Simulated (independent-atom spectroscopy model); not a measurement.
## Electron backscattering and penetration of RbNaO

Material: RbNaO, density 3.881 g/cm³ (from a DFT-relaxed cell). Simulated by single-scattering Monte Carlo in a thick homogeneous target (6000 tracks per energy, so values carry statistical noise): Dirac partial-wave elastic cross sections of free atoms and continuous slowing down by the Joy-Luo formula, without straggling or secondary electrons. Tracks are followed down to 3 % of the beam energy or 100 eV, whichever is larger.

Beam tilt 0° from the normal.

```tsv
beam (keV)	backscatter coefficient	mean exit energy / beam energy	depth holding 99 % of tracks (nm)	median deposition depth (nm)	radius holding 90 % of exits (nm)
3	0.27	0.67	120	36	58
10	0.27	0.68	750	250	410
25	0.27	0.68	3500	1100	2000
```

Run: 1.3 s of CPU time on 1 thread of Intel(R) Xeon(R) Processor @ 2.60GHz (shared host), peak memory 0.87 GiB.
